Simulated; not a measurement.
# HBr: squeezing one contact

The task here is to estimate one member of a computed series from the others.

Method: DFT r²SCAN, with the methods named in each step.

5 further runs of the same task are left out: 5 that didn't finish.

## The system as given

Symmetry: Cmc2_1, No. 36, orthorhombic system. Conventional cell: a = 6.508 Å, b = 5.409 Å, c = 5.452 Å, α = 90.00°, β = 90.00°, γ = 90.00°. Around H (site symmetry m) lie 1 Br at 1.45 Å. Br (site symmetry m) has 1 H at 1.45 Å as nearest neighbours.

Structure file:

```cif
data_structure
_symmetry_space_group_name_H-M 'Cmc2_1'
_symmetry_Int_Tables_number 36
_cell_length_a 6.5078
_cell_length_b 5.4089
_cell_length_c 5.4523
_cell_angle_alpha 90.000
_cell_angle_beta 90.000
_cell_angle_gamma 90.000
_cell_volume 191.92
loop_
_atom_site_label
_atom_site_type_symbol
_atom_site_symmetry_multiplicity
_atom_site_Wyckoff_symbol
_atom_site_fract_x
_atom_site_fract_y
_atom_site_fract_z
_atom_site_occupancy
H1 H 4 a 0.50000 0.55593 0.68171 1
Br1 Br 4 a 0.50000 0.74863 0.49729 1
```

The file gives the conventional cell by its symmetry; the runs use the cell typed in the input.

Atoms are numbered in the order of the input: H1, H2, Br3, Br4.

Set-up of the first run:

The input, input.yaml:

```yaml
crystal:
  lattice:
    - [3.25392441, -2.70443081, 0.0]
    - [3.25392441, 2.70443081, 0.0]
    - [0.0, 0.0, 5.45230609]
  atoms:
    - { symbol: H, position: [0.05592978, 0.94407022, 0.31828762] }
    - { symbol: H, position: [0.94407022, 0.05592978, 0.81828762] }
    - { symbol: Br, position: [0.24863407, 0.75136593, 0.50271238] }
    - { symbol: Br, position: [0.75136593, 0.24863407, 0.00271238] }
kpoints:
  mp_grid: { grid: [5, 5, 4] }
scf:
  occupations: { method: fermi_dirac, width: 0.03 }
hamiltonian:
  xc: r2scan
  pseudopotentials: { kind: paw }
output:
  forces: true
  stress: true
  eigenvalues: true
  efg: { contact_densities: true }
  populations: true
```

The run is started by

```console
> dft run input.yaml --threads 1 --pin off --max-ram 3072MiB --backend cpu --events-out ev --progress --plain --runs-dir out
```

Among the steps run: Shortest bond scaled by 1, PAW; Shortest bond scaled by 0.95, PAW; Shortest bond scaled by 0.8, PAW; Shortest bond scaled by 0.7, PAW; Shortest bond scaled by 0.62, PAW; Shortest bond scaled by 0.62, PAW (source dft).

One table of the session follows, with a row left open; its other results are not shown here.

| method | length (Å) | F from the given length (eV/cell) | force along the bond (eV/Å) | pressure (GPa) | gap on the k mesh (eV) | largest force (eV/Å) |
| --- | --- | --- | --- | --- | --- | --- |
| PAW | 0.898 | 9.590 | 56.587 | 28.63 | 5.54 | 56.730 |
| PAW | 1.014 | 4.620 | 31.370 | 18.06 | 5.55 | 31.510 |
| PAW | 1.159 | 1.503 | 13.565 | 9.07 | 5.56 | 13.687 |
| PAW | 1.376 | ? | ? | ? | ? | ? |
| PAW | 1.448 | 0.000 | -0.011 | -0.02 | 5.35 | 0.021 |
| PAW (source dft) | 0.898 | – | 60.146 | 30.40 | 5.54 | 60.287 |

Q: Estimate the row for PAW, 1.376 from the others.

The run gave: F from the given length (eV/cell): 0.060; force along the bond (eV/Å): 1.778; pressure (GPa): 1.47; gap on the k mesh (eV): 5.47; largest force (eV/Å): 1.828.

Time and hardware: 6 timed runs behind this (inputs of 4 atoms) took 11 to 63 s of wall time each (median 15 s), on one thread of Arm Neoverse V1. The hosts were shared, and the program was a development build.
